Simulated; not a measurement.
# SnSb: the cost of one run

Method: DFT LDA, scalar-relativistic, plane waves, PAW.

**1. The system as given**

Symmetry: P4/mmm, No. 123, tetragonal system. Conventional cell: a = 3.100 Å, b = 3.100 Å, c = 6.062 Å, α = 90.00°, β = 90.00°, γ = 90.00°. Sn (site symmetry 4/mmm) has 2 Sb at 3.03 Å and 4 Sn at 3.10 Å as nearest neighbours. Sb (site symmetry 4/mmm) is surrounded by 2 Sn at 3.03 Å and 4 Sb at 3.10 Å.

Structure file:

```
CELL_PARAMETERS angstrom
3.09985 0.00000 0.00000
0.00000 3.09985 0.00000
0.00000 0.00000 6.06216
ATOMIC_POSITIONS crystal
Sn 0.00000 0.00000 0.00000
Sb 0.00000 0.00000 0.50000
```

Source of the structure: the Materials Project (structure only).

**2. A first look at the start**

Contents of input.yaml:

```yaml
crystal:
  lattice:
    - [3.09984644, 0.0, 0.0]
    - [0.0, 3.09984644, 0.0]
    - [0.0, 0.0, 6.06215699]
  atoms:
    - { symbol: Sn, position: [0.0, 0.0, 0.0] }
    - { symbol: Sb, position: [0.0, 0.0, 0.5] }
basis:
  ecutwfc: 420
kpoints:
  mp_grid: { grid: [6, 6, 4] }
hamiltonian:
  xc: lda
scf:
  occupations: { method: gaussian, width: 0.1 }
output:
  forces: true
  stress: true
  eigenvalues: true
```

The run is started by

```
$ dft run input.yaml --threads 1 --pin off --max-ram 1228MiB --backend cpu --events-out ev --progress --plain --runs-dir out
```

What time and memory should one allow on 1 thread of an Arm CPU, shared host?

About 2.1 s, with a peak of 0.31 GiB.
